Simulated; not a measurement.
# B2W (P6/mmm): band structure with PBE

Aim: the band structure of B2W with PBE.

Everything below comes from runs of the program. Logs are shortened: lines on timing, memory, paths and dates and some standing lists are left out, and cuts for length are marked.

### 1 Starting point

Symmetry: P6/mmm, No. 191, hexagonal system. The conventional cell has a = 3.020 Å, b = 3.020 Å, c = 3.050 Å, α = 90.00°, β = 90.00°, γ = 120.00°. W (site symmetry 6/mmm) has 12 B at 2.32 Å as nearest neighbours. B (site symmetry -6m2) is surrounded by 3 B at 1.74 Å.

### 2 Band structure, PBE

Contents of input.yaml:

```yaml
crystal:
  lattice:
    - [3.02, 0.0, 0.0]
    - [-1.51, 2.6153967194, 0.0]
    - [0.0, 0.0, 3.05]
  atoms:
    - { symbol: W, position: [0.0, 0.0, 0.0] }
    - { symbol: B, position: [0.6666666667, 0.3333333333, 0.5] }
    - { symbol: B, position: [0.3333333333, 0.6666666667, 0.5] }
hamiltonian:
  xc: pbe
  pseudopotentials: { kind: paw }
kpoints:
  mp_grid: { grid: [10, 10, 9] }
  band_path:
    path:
      - [[0.0, 0.0, 0.0], [0.5, 0.0, 0.0], [0.3333333333, 0.3333333333, 0.0], [0.0, 0.0, 0.0], [0.0, 0.0, 0.5], [0.5, 0.0, 0.5], [0.3333333333, 0.3333333333, 0.5], [0.0, 0.0, 0.5]]
      - [[0.5, 0.0, 0.5], [0.5, 0.0, 0.0]]
      - [[0.3333333333, 0.3333333333, 0.0], [0.3333333333, 0.3333333333, 0.5]]
    npoints: 14
scf:
  occupations: { method: fermi_dirac, width: 0.05 }
  n_extra_bands: 7
output:
  forces: true
  stress: true
  eigenvalues: true
  fatbands: false
  write_density: true
  write_potential: true
  elf: true
  volumetric_format: npy
```

Potentials or basis: built-in PAW.

Run with:

```console
> dft run input.yaml --threads 2 --pin off --max-ram 5632MiB --backend cpu --events-out ev --progress --plain --runs-dir out
```

Output:

```text
Warning: RAYON_NUM_THREADS=2 ignored (pool sized by the plan → 2); use --threads N
scf.n_extra_bands = 7 over 10 filled bands (N_el = 20.0): the run solves 17 bands
Engine: dft, x86_64-unknown-linux-gnu
Pseudopotentials: kind: paw
Pseudopotential: W, paw, valence charge 14, recommended cutoff 420 eV (normal), W.paw
Pseudopotential: B, paw, valence charge 3, recommended cutoff 420 eV (normal), B.paw
Functional definition: PBE
  parameter kappa = 0.804
  parameter beta = 0.06672455060314922
  exchange = pbe_x(kappa = kappa, mu = beta*pi^2/3)
  correlation = pbe_c(beta = beta)
Crystal: 3 atoms, lattice volume = 24.090 Å³
Basis set: ecut = 420 eV, 467 PW (Γ), exchange–correlation on 48×48×48 points (8 copies of the dense FFT grid, shifted against one another)
Bands: 17, of which v1, the nominal top of the filled ones, is band 10 counted from 1 (9 counted from 0)
Symmetry: 24 space group operations
Space group: P6/mmm (ITA 191), of the structure as read, at distance tolerance 2.9e-5 Å
k-points: 70 of 900
Non-local potential: W, projectors of the file, l = 0: 3, l = 1: 2, l = 2: 2, l = 3: 1
Non-local potential: B, projectors of the file, l = 0: 2, l = 1: 2, l = 2: 1
PAW form: soft (Blöchl's): semilocal exchange-correlation on the pseudo side does not see the compensation charge
PAW one-centre angular grid: W, 590 points (default); XC on 64 Gauss nodes
PAW one-centre angular grid: B, 110 points (default); XC on 64 Gauss nodes
Initial density: superposition of atomic densities (neutral atoms: chi_scale 0, normalization atom), corrected by the library's trained network
Initial wavefunctions: pseudopotential atomic-orbital guess
Functional: x = pbe(κ = 0.804, μ = 0.2195149727645171), c = pbe(β = 0.06672455060314922)
SCF iter   1: F=—  HF=-10696.564119 eV  |F-HF|=—  |Δ(HF+E_count)|=         —  Δρ=3.60e-3  dr2=2.21e-3  ethr=1.77e-3  ⟨swp⟩=5.7  Hψ=6199  notcnv=0  defer=37
preconditioner: auto → none  [metal: Δε(μ)=0.025 eV  Ē_g=12.967 eV  σ=0.050 eV  W_gap=0.12  n_scr=8 (ndim 8)  ℏωp=26.2 eV  f_vac=0.000  D(μ)=1.18/eV (n_scr^D=8)  sad-step TF]
SCF iter   2: F=—  HF=-10696.564187 eV  |F-HF|=—  |Δ(HF+E_count)|=   6.76e-5  Δρ=2.31e-3  dr2=1.17e-3  ethr=1.10e-5  ⟨swp⟩=1.2  Hψ=1826  notcnv=0  defer=49
SCF iter   3: F=—  HF=-10696.564030 eV  |F-HF|=—  |Δ(HF+E_count)|=   1.57e-4  Δρ=2.85e-4  dr2=7.91e-6  ethr=5.83e-6  ⟨swp⟩=2.2  Hψ=1402  notcnv=0  defer=49
SCF iter   4: F=—  HF=-10696.564036 eV  |F-HF|=—  |Δ(HF+E_count)|=   6.05e-6  Δρ=4.42e-5  dr2=3.15e-7  ethr=3.96e-8  ⟨swp⟩=2.6  Hψ=1763  notcnv=0  defer=49
iter 5 did not close the SCF: its close was put off for the readings that it lacked (scf_convergence_deferred on its scf_iter line)
SCF iter   5: F=-10696.564035 eV  HF=-10696.564036 eV  |F-HF|=9.74e-9  |Δ(HF+E_count)|=   1.29e-7  Δρ=1.02e-5  dr2=1.99e-8  ethr=1.58e-9  ⟨swp⟩=2.0  Hψ=1703  notcnv=0  defer=49
SCF iter   6: F=-10696.564036 eV  HF=-10696.564036 eV  |F-HF|=3.49e-10  |Δ(HF+E_count)|=   1.69e-9  Δρ=1.42e-6  dr2=5.06e-10  ethr=9.97e-11  ⟨swp⟩=8.9  Hψ=6838  notcnv=0
SCF 1 converged in 6 iterations: F = -10696.564036 eV  dr2 = 5.06e-10
NSCF: frozen V_eff on 129 k-points
SCF converged after 6 iterations
Free energy (F): -10696.564036 eV
Harris-Foulkes:  -10696.564036 eV  (|F-HF|=3.49e-10)
Internal energy: -10696.554562 eV  (E = F + TS)
E sigma→0 (E₀):  -10696.559299 eV
Entropy (-TS):   -0.009474 eV (-3.158 meV/atom)
Fermi energy:    22.903464 eV
--- Per-component energies (eV) ---
  E_band       = -15.810115
  E_kinetic    = 566.378166
  E_local      = -628.093149  (includes V_loc(G=0)·N_el)
  E_nonlocal   = 23.079203
  E_hartree    = 238.878770
  E_xc         = -337.241527
  E_vxc        = -323.087069  (∫ρ·V_xc dr)
  E_paw        = -8720.847622  (= ΣΔE_a)
  E_vpaw       = -131.844819  (= ΣTr[D̂ρ^β])
  E_aug_tail   = -0.000066  (compensation charges beyond the density's cutoff)
  E_ewald      = -1838.708337
  E_smearing   = -0.009474  (= −TS)
  E_closure    = -0.000000  (closes the sum)
  Σ components = -10696.564036   (vs F -10696.564036, Δ=0.00e0)
--- Forces (eV/Å), atoms counted from 1 ---
  atom   1  W      0.00000000     0.00000000     0.00000000
  atom   2  B     -0.00000000     0.00000000     0.00000000
  atom   3  B      0.00000000    -0.00000000    -0.00000000
  max |Σ_I F_I| component: 7.40e-17 eV/Å
--- Stress (GPa, compression-positive) ---
       32.104081      -0.000000      -0.000000
       -0.000000      32.104081      -0.000000
       -0.000000      -0.000000      48.559023
  P = ⅓ Tr σ = 37.5891 GPa (375.891 kbar)
--- Band table (eV; the first three rows and the last of 70) ---
  k-point 0: bands = ["-52.1949", "-16.5723", "-16.3100", "-16.3100", "6.1116", "16.6044", "16.6044", "16.7111", "19.1485", "23.2953", "23.2953", "26.2589", "26.2589", "26.3730", "26.3730", "26.5839", "30.5120"]
  k-point 1: bands = ["-52.1929", "-16.6247", "-16.3053", "-16.3053", "6.3682", "16.1077", "16.7809", "16.7809", "19.6187", "22.2722", "22.2722", "25.6537", "25.6537", "26.5359", "27.7832", "27.7832", "30.5221"]
  k-point 2: bands = ["-52.1877", "-16.7553", "-16.2935", "-16.2935", "7.0947", "14.7703", "17.3064", "17.3064", "20.7291", "20.8519", "20.8519", "24.2099", "24.2099", "26.4171", "30.3241", "30.3241", "30.5454"]
  k-point 69: bands = ["-52.1375", "-16.8529", "-16.7265", "-16.6156", "10.5848", "11.5339", "15.3092", "16.5784", "16.7077", "24.6647", "26.6818", "26.8373", "27.2515", "28.5370", "28.5784", "31.6315", "32.3770"]
```

bands.tsv:

```text
# k_distance	band_0	band_1	band_2	band_3	band_4	band_5	band_6	band_7	band_8	band_9	band_10	band_11	band_12	band_13	band_14	band_15	band_16
# fermi_ev = 22.903464
# lock_threshold_ev = 1e-6
[... 144 lines left out ...]
9.432803	-75.041642	-39.723533	-39.585945	-39.585945	-11.800786	-11.800786	-7.908144	-6.158916	-6.158916	1.431098	3.990713	3.990713	4.196272	5.443911	5.443911	9.793153	9.793153
9.506377	-75.040631	-39.746539	-39.582365	-39.582365	-11.866513	-11.866513	-7.660028	-6.189248	-6.189248	1.623476	3.858168	4.395301	4.395301	5.288276	5.288276	9.606497	9.606497
9.579951	-75.040004	-39.760770	-39.580156	-39.580156	-11.907142	-11.907142	-7.500168	-6.206593	-6.206593	1.748097	3.650097	4.715288	4.715288	5.135405	5.135405	9.477296	9.477296
9.653524	-75.039791	-39.765570	-39.579399	-39.579399	-11.920874	-11.920874	-7.444781	-6.212151	-6.212151	1.791034	3.580272	4.932717	4.932717	4.977331	4.977331	9.430851	9.430851
```

rho_z.tsv:

```text
# z_ang	rho[e/angstrom^3]
# format = dft-planar-average/11
# lattice	3.020000000	0.000000000	0.000000000
# lattice	-1.510000000	2.615396719	0.000000000
# lattice	0.000000000	0.000000000	3.050000000
# sites	3
# site	74	0.000000000	0.000000000	0.000000000
# site	5	1.510000000	0.871798906	1.525000000
# site	5	0.000000000	1.743597813	1.525000000
0.000000	1.356271e0
0.127083	1.337647e0
0.254167	1.267228e0
0.381250	1.128007e0
0.508333	9.401833e-1
0.635417	7.582756e-1
[... 16 lines left out ...]
2.795833	1.267228e0
2.922917	1.337647e0
```

Run time: 5.9 s. Hardware: 2 threads of Intel Xeon at 2.50GHz (Skylake/Cascade Lake), shared host; peak memory 0.34 GiB.

What came out:

```yaml
Free_energy: -10696.5640 eV
Pressure: 37.6 GPa
Band_gap_on_the_k_mesh: none (metal or under the smearing width)
```

Levels at the corners of the path, in eV from the Fermi level:
```csv
point,band 6,band 7,band 8,band 9,band 10,band 11,band 12,band 13,band 14,band 15
Γ,-6.30,-6.30,-6.19,-3.75,0.39,0.39,3.36,3.36,3.47,3.47
M,-11.33,-6.44,-6.41,-5.53,-0.63,1.44,1.48,2.32,5.73,7.03
K,-10.79,-10.79,-4.91,-4.91,-0.98,-0.98,-0.52,7.75,7.75,10.86
Γ,-6.30,-6.30,-6.19,-3.75,0.39,0.39,3.36,3.36,3.47,3.47
A,-11.49,-3.71,-3.71,-2.99,-2.99,-2.70,-2.70,0.79,3.29,7.68
L,-9.38,-8.19,-8.04,-5.10,2.08,2.14,3.20,5.19,5.45,6.06
H,-11.92,-7.44,-6.21,-6.21,1.79,3.58,4.93,4.93,4.98,4.98
A,-11.49,-3.71,-3.71,-2.99,-2.99,-2.70,-2.70,0.79,3.29,7.68
L,-9.38,-8.19,-8.04,-5.10,2.08,2.14,3.20,5.19,5.45,6.06
M,-11.33,-6.44,-6.41,-5.53,-0.63,1.44,1.48,2.32,5.73,7.03
K,-10.79,-10.79,-4.91,-4.91,-0.98,-0.98,-0.52,7.75,7.75,10.86
H,-11.92,-7.44,-6.21,-6.21,1.79,3.58,4.93,4.93,4.98,4.98
```

Caveat: the pressure on the cell as given is tens of GPa; spin-orbit coupling is left out, which moves the levels of the heavy elements.
